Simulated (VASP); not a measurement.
Here is a VASP 6.6.1 calculation.

INCAR

```
SYSTEM = TiPt
PREC     = Accurate       ! precision mode
ENCUT    = 520            ! plane-wave cutoff, eV
EDIFF    = 1E-6           ! SCF threshold, eV
ISMEAR   = 0              ! smearing method
SIGMA    = 0.1            ! smearing width, eV
LREAL    = .False.        ! projectors in reciprocal space
LASPH    = .True.         ! aspherical terms in the spheres
NELM     = 100            ! most SCF steps
ALGO     = Fast           ! electronic algorithm
ISIF     = 2              ! what is computed and relaxed
LWAVE    = .False.        ! write WAVECAR
LCHARG   = .False.        ! write CHGCAR
GGA      = PE             ! functional
NBANDS   = 18             ! bands
```

Contents of KPOINTS:

```
Automatic mesh
0
Gamma
  14 14 14
  0 0 0
```

Contents of POSCAR:

```
TiPt
1.0
    3.1896033400      0.0000000000      0.0000000000
    0.0000000000      3.1896033400      0.0000000000
    0.0000000000      0.0000000000      3.1896033400
Ti Pt
1 1
Direct
    0.5000000000      0.5000000000      0.5000000000
    0.0000000000      0.0000000000      0.0000000000
```

Potentials or basis: VASP PAW PBE potentials, release 64 (Ti_sv, Pt).

Run with:

```bash
$ cat potpaw_PBE.64/Ti_sv/POTCAR potpaw_PBE.64/Pt/POTCAR > POTCAR
$ mpirun -np 1 vasp_std > vasp.out
```

Problem. What does it give for the pressure?

Solution. -1.9 GPa.

Problem. Predict the band gap on the k mesh.

Solution. None (metal or under the smearing width).

The run has no spin-orbit coupling, so splittings on Pt are missing.

Cost: the PBE single point behind this (2 atoms in its input) took 62 s of wall time on one MPI rank of Intel Xeon Platinum 8488C (Sapphire Rapids). The host was shared with other jobs, which can slow a run.
